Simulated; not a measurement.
# TiO2: response to biaxial strain in the a-b plane

Aim: apply biaxial strain in the a-b plane to TiO2 from -4.5 to +3 %, where the length and tilt of c and the atoms relax, and follow energy, stress and any gap.

Computed with an electronic-structure code (DFT r2SCAN+U, scalar-relativistic, plane waves, PAW, unless a step's input says otherwise).

2 further runs of the same task are left out: 2 set aside as unsound or not needed.

### Step 1. The starting structure

The structure is tetragonal, space group I4_1/amd (No. 141). The conventional cell has a = 3.797 Å, b = 3.797 Å, c = 9.662 Å, α = 90.00°, β = 90.00°, γ = 90.00°. Around Ti (site symmetry -4m2) lie 6 O at 1.95 to 1.99 Å. O (site symmetry 2mm) has 3 Ti at 1.95 to 1.99 Å as nearest neighbours.

Structure file:

```
Ti O
1.0
     3.79657    0.00000    0.00000
     0.00000    3.79657    0.00000
     0.00000    0.00000    9.66223
Ti O
4 8
Cartesian
  0.0000 0.0000 0.0000
  0.0000 1.8983 2.4156
  1.8983 1.8983 4.8311
  1.8983 0.0000 7.2467
  0.0000 1.8983 4.4072
  0.0000 0.0000 1.9916
  0.0000 1.8983 0.4240
  1.8983 1.8983 2.8395
  1.8983 0.0000 9.2383
  1.8983 1.8983 6.8227
  1.8983 0.0000 5.2551
  0.0000 0.0000 7.6706
```

It goes back to an entry of the Materials Project.

### Step 2. The unstrained reference

Contents of input.yaml:

```yaml
crystal:
  lattice:
    - [3.7965674218, 0.0, 0.0]
    - [0.0, 3.7965674218, 0.0]
    - [0.0, 0.0, 9.6622317377]
  atoms:
    - { symbol: Ti, position: [0.0, 0.0, 0.0] }
    - { symbol: Ti, position: [0.0, 0.5, 0.25] }
    - { symbol: Ti, position: [0.5, 0.5, 0.5] }
    - { symbol: Ti, position: [0.5, 0.0, 0.75] }
    - { symbol: O, position: [0.0, 0.5, 0.4561225805] }
    - { symbol: O, position: [0.0, 0.0, 0.2061225805] }
    - { symbol: O, position: [0.0, 0.5, 0.0438774195] }
    - { symbol: O, position: [0.5, 0.5, 0.2938774195] }
    - { symbol: O, position: [0.5, 0.0, 0.9561225805] }
    - { symbol: O, position: [0.5, 0.5, 0.7061225805] }
    - { symbol: O, position: [0.5, 0.0, 0.5438774195] }
    - { symbol: O, position: [0.0, 0.0, 0.7938774195] }
basis:
  ecutwfc: 500
kpoints:
  mp_grid: { grid: [6, 6, 4] }
hamiltonian:
  xc: r2scan
  hubbard: { sites: [{ species: Ti, l: d, u_eff: 4.0 }] }
scf:
  occupations: { method: gaussian, width: 0.02 }
output:
  forces: true
  stress: true
  eigenvalues: true
```

Started as:

```
> dft run input.yaml --threads 1 --pin off --max-ram 2560MiB --backend cpu --events-out ev --progress --plain --runs-dir out
```

Further runs follow: the gap over the whole zone; the cell strained by -1.5 %; band edges over the zone at -1.5 %; the cell strained by +1.5 %; band edges over the zone at +1.5 %; At -3.0 %; seeking the band edges at -3.0 %; strain +3.0 %; band edges over the zone at +3.0 %; the cell strained by -4.5 %; seeking the band edges at -4.5 %.

Q: Predict the outcome of this session. Wanted: (1/V) d²E/dε² at zero strain, cubic fit; strain of the free axis c per applied strain; gap shift, negative and positive side.

As calculated:

| quantity | value |
| --- | --- |
| largest energy cost | 48.5 meV/atom at -4.5 % |
| (1/V) d²E/dε² at zero strain, cubic fit | 648 GPa |
| strain of the free axis c per applied strain | -1.27 |
| gap shift, negative and positive side | -95, -78 meV per % |

What this shows: From the curvature follows twice the biaxial modulus: 648 GPa. The free axis c moves against the applied strain (factor -1.27). The gap runs from 3.52 eV at -4.5 % through 3.10 to 2.89 eV at +3.0 %.

**Sources of the measured values.**

**Q: What are the cell and the bond lengths?**

A: Anatase is tetragonal, space group I4₁/amd, with compiled cell edges a = 3.7842 Å and c = 9.5146 Å [6]. A compiled EXAFS result, taken at the Ti K edge, puts the six nearest oxygens at an average of 1.97 Å from titanium [7]; the shell in fact consists of four shorter and two slightly longer bonds. The handbook density of 3.84 g/cm³ [8] is a little over 1% below what this cell implies for stoichiometric TiO₂. The density therefore suits a rough check only.

**Q: Where does direct optical absorption set in?**

A: Ellipsometry at 20 K on an undoped single crystal shows a sharp peak at 3.79 eV for light polarized perpendicular to c, with an Urbach tail below it, and a broader feature at 4.61 eV [5]. For light polarized along c the peak is at 4.13 eV [5]. The 3.79 and 4.13 eV peaks stay in place in a crystal n-doped to 2 × 10¹⁹ cm⁻³ [5]. The source reports strongly bound excitons in anatase [5], so the 3.79 eV peak is not the direct quasiparticle gap, which lies higher by roughly 0.2 eV. The smallest gap is indirect and lies below the peak.

**Q: Where are the Raman lines?**

A: In a commercial powder with crystallites of about 200 nm, excited at 514.5 nm, the Eg modes are at 143.0 (at 298 K), 197.8 and 638.4 cm⁻¹, and the lower B1g mode is at 394.8 cm⁻¹, all at room temperature and within ±0.6 cm⁻¹ [2]. A single position, 516.1 cm⁻¹, is given for both A1g and the upper B1g mode [2], so it cannot test the splitting between them.

**Q: How do the infrared modes respond to strain?**

A: Single-crystal values quoted from earlier work put the two transverse Eu modes at 262.0 and 435 cm⁻¹, and the A2u mode at 367 cm⁻¹ [9]. Epitaxial films on (110) NdGaO₃, stretched in the plane and compressed along c, have lower Eu frequencies at room temperature. In a 20 nm film strained by 1.67% along a and 1.44% along b, the lower mode is at 242.7 or 244.6 cm⁻¹, depending on polarization, and the upper one at 425.8 or 424.9 cm⁻¹ [9]. In films of 80 and 100 nm, with strains of 0.8% or less, the lower mode lies between 252.8 and 257.3 cm⁻¹ [9]. The source regards the shifts in these two films as equal within error, and argues from the small Eu shifts that a dramatic softening of the A2u mode is unlikely [9].

**Q: What is its thermochemistry at room temperature?**

A: Compiled values give an enthalpy of formation from the elements of −224.6 kcal/mol at 298.15 K [1], a standard entropy of 49.9 J/(mol K) at 298 K [3] and a heat capacity Cp of 55.3 J/(mol K) at 298.15 K [4]. The enthalpy is too coarse a test for the energy difference between anatase and rutile, which is only a few kJ/mol.

Sources

[1] a printed reference work, on thermochemical properties of inorganic elements and compounds
[2] "Contactless Temperature Sensing at the Microscale Based on Titanium Dioxide Raman Thermometry" (2021, doi:10.3390/bios11040102)
[3] a printed reference work, on thermochemistry of titanium hydride, halides, oxides, carbide, nitride
[4] a printed reference work, on heat capacities of inorganic compounds
[5] "Strongly bound excitons in anatase TiO2 single crystals and nanoparticles" (2016, arXiv:1601.01244)
[6] a printed reference work, on octahedral connectivity and titanium dioxide polymorph structures
[7] a printed reference work, on structure of silica sonogels and aerogels
[8] a printed reference work, on physical properties and thermochemistry of common oxides
[9] "No clear evidence of ferroelectric order in tensile-strained anatase-TiO2 thin films grown on (110) NdGaO3 substrates" (2016, arXiv:1602.02571)

Timing: 13 timed runs behind this (inputs of 6 to 12 atoms) needed 79 s to 4.1 min of wall time each (median 2 min), on one thread of various AMD EPYC, Arm Neoverse and Intel Xeon processors. Of these: r2SCAN+U single point (12 atoms), 79 s; r2SCAN+U cell relaxation (6 runs, 6 to 12 atoms), 1.8 to 4.1 min each. This isn't a like-for-like benchmark. The hosts were shared, and the program was a development build.
